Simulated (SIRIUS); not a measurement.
# MoPt (P-6m2) in SIRIUS: reference runs, part 2 of 2

SIRIUS 7.12.0. Earlier steps stand in the parts before.

## Step 3: Single point, PBEsol (atoms moved at random)

Contents of sirius.json:

```json
{
  "control": {
    "processing_unit": "cpu",
    "std_evp_solver_name": "lapack",
    "gen_evp_solver_name": "lapack",
    "verbosity": 2,
    "print_forces": true,
    "ortho_rf": true,
    "use_second_variation": true,
    "rmt_max": 3.0,
    "num_bands_to_print": 24,
    "save_wf": true
  },
  "parameters": {
    "electronic_structure_method": "full_potential_lapwlo",
    "xc_functionals": ["XC_GGA_X_PBE_SOL", "XC_GGA_C_PBE_SOL"],
    "core_relativity": "dirac",
    "valence_relativity": "iora",
    "num_fv_states": 34,
    "smearing": "fermi_dirac",
    "smearing_width": 0.0018374661,
    "pw_cutoff": 20,
    "gk_cutoff": 3.61,
    "lmax_apw": 11,
    "lmax_rho": 8,
    "lmax_pot": 8,
    "num_mag_dims": 0,
    "auto_rmt": 0,
    "ngridk": [11, 11, 6],
    "shiftk": [0, 0, 0],
    "num_dft_iter": 80,
    "energy_tol": 1e-07,
    "density_tol": 1e-05,
    "use_symmetry": true
  },
  "settings": {"tol_ne": 1e-10},
  "iterative_solver": {"type": "exact"},
  "mixer": {"type": "anderson", "beta": 0.5, "max_history": 8},
  "unit_cell": {
    "lattice_vectors": [[5.3318145023, 0.0, 0.0], [-2.6659072512, 4.6174868072, 0.0], [0.0, 0.0, 8.5549564621]],
    "atom_types": ["Mo", "Pt"],
    "atom_files": {"Mo": "Mo.json", "Pt": "Pt.json"},
    "atoms": {"Mo": [[0.677421, 0.331004, 0.01314]], "Pt": [[0.340468, 0.670303, 0.503502]]}
  }
}
```

Contents of Mo.json:

```json
{
  "name": "molybdenum",
  "symbol": "Mo",
  "number": 42,
  "mass": 95.96,
  "rmin": 1e-06,
  "rmt": 2.45,
  "nrmt": 800,
  "rinf": 17.03,
  "core": "1s2s2p3s3p3d",
  "valence": [
    {"basis": [{"enu": 0.23, "dme": 0, "n": 0, "auto": 0}, {"enu": 0.23, "dme": 1, "n": 0, "auto": 0}]},
    {"l": 0, "n": 1, "basis": [{"enu": 0.33, "dme": 0, "n": 0, "auto": 0}]},
    {"l": 1, "n": 2, "basis": [{"enu": 0.33, "dme": 0, "n": 0, "auto": 0}]},
    {"l": 2, "n": 3, "basis": [{"enu": 0.33, "dme": 0, "n": 0, "auto": 0}]},
    {"l": 3, "n": 4, "basis": [{"enu": 0.33, "dme": 0, "n": 0, "auto": 0}]}
  ],
  "lo": [
    {"l": 0, "basis": [{"enu": 0.33, "dme": 0, "n": 0, "auto": 0}, {"enu": 0.33, "dme": 1, "n": 0, "auto": 0}]},
    {
      "l": 0,
      "basis": [{"enu": -1.8859, "dme": 0, "n": 4, "auto": 1}, {"enu": -1.8859, "dme": 1, "n": 4, "auto": 1}]
    },
    {
      "l": 0,
      "basis": [{"enu": -1.8859, "dme": 1, "n": 4, "auto": 1}, {"enu": 0.33, "dme": 0, "n": 0, "auto": 0}]
    },
    {"l": 0, "basis": [{"enu": 0.33, "dme": 0, "n": 0, "auto": 0}, {"enu": 2.9956, "dme": 0, "n": 0, "auto": 0}]},
    {"l": 1, "basis": [{"enu": 0.33, "dme": 0, "n": 0, "auto": 0}, {"enu": 0.33, "dme": 1, "n": 0, "auto": 0}]},
    {
      "l": 1,
      "basis": [{"enu": -0.9413, "dme": 0, "n": 4, "auto": 1}, {"enu": -0.9413, "dme": 1, "n": 4, "auto": 1}]
    },
    {
      "l": 1,
      "basis": [{"enu": -0.9413, "dme": 1, "n": 4, "auto": 1}, {"enu": 0.33, "dme": 0, "n": 0, "auto": 0}]
    },
    {"l": 1, "basis": [{"enu": 0.33, "dme": 0, "n": 0, "auto": 0}, {"enu": 3.3954, "dme": 0, "n": 0, "auto": 0}]},
    {"l": 2, "basis": [{"enu": 0.33, "dme": 0, "n": 0, "auto": 0}, {"enu": 0.33, "dme": 1, "n": 0, "auto": 0}]},
    {"l": 2, "basis": [{"enu": 0.33, "dme": 1, "n": 0, "auto": 0}, {"enu": 0.33, "dme": 2, "n": 0, "auto": 0}]},
    {"l": 2, "basis": [{"enu": 0.33, "dme": 0, "n": 0, "auto": 0}, {"enu": 2.9289, "dme": 0, "n": 0, "auto": 0}]},
    {"l": 3, "basis": [{"enu": 0.33, "dme": 0, "n": 0, "auto": 0}, {"enu": 0.33, "dme": 1, "n": 0, "auto": 0}]},
    {"l": 3, "basis": [{"enu": 0.33, "dme": 0, "n": 0, "auto": 0}, {"enu": 3.2288, "dme": 0, "n": 0, "auto": 0}]}
  ],
  "free_atom": [... radial grid and density of the free atom, the start of the SCF ...]
}
```

Contents of Pt.json:

```json
{
  "name": "platinum",
  "symbol": "Pt",
  "number": 78,
  "mass": 195.084,
  "rmin": 1e-06,
  "rmt": 2.55,
  "nrmt": 800,
  "rinf": 13.69,
  "core": "1s2s2p3s3p3d4s4p4d",
  "valence": [
    {"basis": [{"enu": 0.23, "dme": 0, "n": 0, "auto": 0}, {"enu": 0.23, "dme": 1, "n": 0, "auto": 0}]},
    {"l": 0, "n": 1, "basis": [{"enu": 0.33, "dme": 0, "n": 0, "auto": 0}]},
    {"l": 1, "n": 2, "basis": [{"enu": 0.33, "dme": 0, "n": 0, "auto": 0}]},
    {"l": 2, "n": 3, "basis": [{"enu": 0.33, "dme": 0, "n": 0, "auto": 0}]},
    {"l": 3, "n": 4, "basis": [{"enu": 0.33, "dme": 0, "n": 0, "auto": 0}]},
    {"l": 4, "n": 5, "basis": [{"enu": 0.33, "dme": 0, "n": 0, "auto": 0}]}
  ],
  "lo": [
    {"l": 0, "basis": [{"enu": 0.33, "dme": 0, "n": 0, "auto": 0}, {"enu": 0.33, "dme": 1, "n": 0, "auto": 0}]},
    {
      "l": 0,
      "basis": [{"enu": -3.1887, "dme": 0, "n": 5, "auto": 1}, {"enu": -3.1887, "dme": 1, "n": 5, "auto": 1}]
    },
    {
      "l": 0,
      "basis": [{"enu": -3.1887, "dme": 1, "n": 5, "auto": 1}, {"enu": 0.33, "dme": 0, "n": 0, "auto": 0}]
    },
    {"l": 0, "basis": [{"enu": 0.33, "dme": 0, "n": 0, "auto": 0}, {"enu": 2.7906, "dme": 0, "n": 0, "auto": 0}]},
    {"l": 1, "basis": [{"enu": 0.33, "dme": 0, "n": 0, "auto": 0}, {"enu": 0.33, "dme": 1, "n": 0, "auto": 0}]},
    {
      "l": 1,
      "basis": [{"enu": -1.5142, "dme": 0, "n": 5, "auto": 1}, {"enu": -1.5142, "dme": 1, "n": 5, "auto": 1}]
    },
    {
      "l": 1,
      "basis": [{"enu": -1.5142, "dme": 1, "n": 5, "auto": 1}, {"enu": 0.33, "dme": 0, "n": 0, "auto": 0}]
    },
    {"l": 1, "basis": [{"enu": 0.33, "dme": 0, "n": 0, "auto": 0}, {"enu": 3.1597, "dme": 0, "n": 0, "auto": 0}]},
    {"l": 2, "basis": [{"enu": 0.33, "dme": 0, "n": 0, "auto": 0}, {"enu": 0.33, "dme": 1, "n": 0, "auto": 0}]},
    {"l": 2, "basis": [{"enu": 0.33, "dme": 1, "n": 0, "auto": 0}, {"enu": 0.33, "dme": 2, "n": 0, "auto": 0}]},
    {"l": 2, "basis": [{"enu": 0.33, "dme": 0, "n": 0, "auto": 0}, {"enu": 2.7291, "dme": 0, "n": 0, "auto": 0}]},
    {"l": 3, "basis": [{"enu": 0.33, "dme": 0, "n": 0, "auto": 0}, {"enu": 0.33, "dme": 1, "n": 0, "auto": 0}]},
    {
      "l": 3,
      "basis": [{"enu": -2.0556, "dme": 0, "n": 4, "auto": 1}, {"enu": -2.0556, "dme": 1, "n": 4, "auto": 1}]
    },
    {
      "l": 3,
      "basis": [{"enu": -2.0556, "dme": 1, "n": 4, "auto": 1}, {"enu": 0.33, "dme": 0, "n": 0, "auto": 0}]
    },
    {"l": 3, "basis": [{"enu": 0.33, "dme": 0, "n": 0, "auto": 0}, {"enu": 3.8979, "dme": 0, "n": 0, "auto": 0}]},
    {"l": 4, "basis": [{"enu": 0.33, "dme": 0, "n": 0, "auto": 0}, {"enu": 0.33, "dme": 1, "n": 0, "auto": 0}]},
    {"l": 4, "basis": [{"enu": 0.33, "dme": 0, "n": 0, "auto": 0}, {"enu": 3.2827, "dme": 0, "n": 0, "auto": 0}]}
  ],
  "free_atom": [... radial grid and density of the free atom, the start of the SCF ...]
}
```

Contents of sirius_start.json:

```json
{
  "control": {
    "processing_unit": "cpu",
    "std_evp_solver_name": "lapack",
    "gen_evp_solver_name": "lapack",
    "verbosity": 1,
    "print_forces": false,
    "ortho_rf": true,
    "use_second_variation": true,
    "rmt_max": 3.0,
    "num_bands_to_print": 24,
    "save_wf": false
  },
  "parameters": {
    "electronic_structure_method": "full_potential_lapwlo",
    "xc_functionals": ["XC_LDA_X", "XC_LDA_C_PW"],
    "core_relativity": "dirac",
    "valence_relativity": "iora",
    "num_fv_states": 34,
    "smearing": "fermi_dirac",
    "smearing_width": 0.0055123983,
    "pw_cutoff": 20,
    "gk_cutoff": 2.89,
    "lmax_apw": 11,
    "lmax_rho": 8,
    "lmax_pot": 8,
    "num_mag_dims": 0,
    "auto_rmt": 0,
    "ngridk": [4, 4, 2],
    "shiftk": [0, 0, 0],
    "num_dft_iter": 30,
    "energy_tol": 0.01,
    "density_tol": 0.05,
    "use_symmetry": true
  },
  "settings": {"tol_ne": 1e-10},
  "iterative_solver": {"type": "exact"},
  "mixer": {"type": "anderson", "beta": 0.5, "max_history": 8},
  "unit_cell": {
    "lattice_vectors": [[5.3318145023, 0.0, 0.0], [-2.6659072512, 4.6174868072, 0.0], [0.0, 0.0, 8.5549564621]],
    "atom_types": ["Mo", "Pt"],
    "atom_files": {"Mo": "Mo.json", "Pt": "Pt.json"},
    "atoms": {"Mo": [[0.677421, 0.331004, 0.01314]], "Pt": [[0.340468, 0.670303, 0.503502]]}
  }
}
```

Potentials or basis: all-electron FP-LAPW, apw+lo standard.

Run with:

```console
> OMP_NUM_THREADS=1 sirius.scf --input=sirius_start.json --output=start.json
> OMP_NUM_THREADS=1 sirius.scf --input=sirius.json --output=output.json --task=1
```

Wall time 8.4 min (1 thread of Intel Xeon Platinum 8259CL at 2.50GHz (Skylake/Cascade Lake), shared host); peak memory 1.4 GiB.

Results (log left out):

* Free energy: -611957.5856 eV
* Largest force: 0.414 eV/Å
* Band gap on the k mesh: none (metal or under the smearing width)
* All electrons inside the program's atomic spheres: Pt 76.77; Mo 40.05 (radii Mo 2.45, Pt 2.55 bohr)

Forces in eV/Å, atoms in the order of the input:
```
Pt   0.092 -0.071  0.397
Mo  -0.092  0.071 -0.396
```

Levels at points of the mesh, in eV from the Fermi level:
| k point | band 20 | band 21 | band 22 | band 23 | band 24 | band 25 | band 26 | band 27 |
| --- | --- | --- | --- | --- | --- | --- | --- | --- |
| (0.00, 0.00, 0.00) | -2.46 | -2.41 | -2.34 | -0.70 | -0.68 | 0.27 | 2.05 | 2.14 |
| (0.00, 0.00, 0.50) | -3.89 | -2.67 | -2.65 | -2.07 | 0.06 | 0.10 | 1.99 | 2.03 |

The run has no spin-orbit coupling, so splittings on Pt are missing.
